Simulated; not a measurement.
## FeNi₂C₆N₆, space group F-43m: a conversion between chain and input file, step by step

Computed with an electronic-structure code through its Python package.

`input.yaml`
```yaml
crystal:
  lattice:
    - [0.0, 5.014965, 5.014965]
    - [5.014965, 0.0, 5.014965]
    - [5.014965, 5.014965, 0.0]
  atoms:
    - { symbol: Fe, position: [0.0, 0.0, 0.0], spin: 4.5 }
    - { symbol: Ni, position: [0.75, 0.75, 0.75], spin: 2.0 }
    - { symbol: Ni, position: [0.5, 0.5, 0.5], spin: 2.0 }
    - { symbol: C, position: [0.812669, 0.187331, 0.812669] }
    - { symbol: C, position: [0.187331, 0.812669, 0.187331] }
    - { symbol: C, position: [0.812669, 0.812669, 0.187331] }
    - { symbol: C, position: [0.187331, 0.187331, 0.812669] }
    - { symbol: C, position: [0.812669, 0.187331, 0.187331] }
    - { symbol: C, position: [0.187331, 0.812669, 0.812669] }
    - { symbol: "N", position: [0.695566, 0.695566, 0.304434] }
    - { symbol: "N", position: [0.304434, 0.695566, 0.304434] }
    - { symbol: "N", position: [0.695566, 0.304434, 0.695566] }
    - { symbol: "N", position: [0.304434, 0.304434, 0.695566] }
    - { symbol: "N", position: [0.695566, 0.304434, 0.304434] }
    - { symbol: "N", position: [0.304434, 0.695566, 0.695566] }
magnetization:
  spin_polarized: true
kpoints:
  mp_grid: { grid: [4, 4, 4] }
hamiltonian:
  xc: lda
scf:
  occupations: { method: fermi_dirac, width: 0.1 }
basis:
  ecutwfc: 510
output:
  forces: true
  stress: true
relax:
  f_tol: 0.01
```

Run as a notebook:

```python
import dft as az
```

```python
job = az.Calculation.from_yaml('input.yaml')
print(job.to_python())
```

    (
        az.Lattice.of(((0.0, 5.014965, 5.014965), (5.014965, 0.0, 5.014965), (5.014965, 5.014965, 0.0)))
        .atom("Fe", (0.0, 0.0, 0.0), moment=4.5)
        .atom("Ni", (0.75, 0.75, 0.75), moment=2.0)
        .atom("Ni", (0.5, 0.5, 0.5), moment=2.0)
        .atom("C", (0.812669, 0.187331, 0.812669))
        .atom("C", (0.187331, 0.812669, 0.187331))
        .atom("C", (0.812669, 0.812669, 0.187331))
        .atom("C", (0.187331, 0.187331, 0.812669))
        .atom("C", (0.812669, 0.187331, 0.187331))
        .atom("C", (0.187331, 0.812669, 0.812669))
        .atom("N", (0.695566, 0.695566, 0.304434))
        .atom("N", (0.304434, 0.695566, 0.304434))
        .atom("N", (0.695566, 0.304434, 0.695566))
        .atom("N", (0.304434, 0.304434, 0.695566))
        .atom("N", (0.695566, 0.304434, 0.304434))
        .atom("N", (0.304434, 0.695566, 0.695566))
        .calculation()
        .basis(cutoff=510.0)
        .kpoints(4, 4, 4)
        .functional("lda")
        .spin("collinear")
        .occupations(method="fermi_dirac", width=0.1)
        .relax(force_tolerance=0.01)
        .forces()
        .stress()
    )

The input is only written out: it wasn't run, and its settings aren't tested. The structure comes from a database and needn't be a stable phase.

Timing: the run behind this (15 atoms in its input) needed 0.4 s of wall time on one thread of Intel Xeon Platinum 8488C (Sapphire Rapids). The host was shared, and the program was a development build.
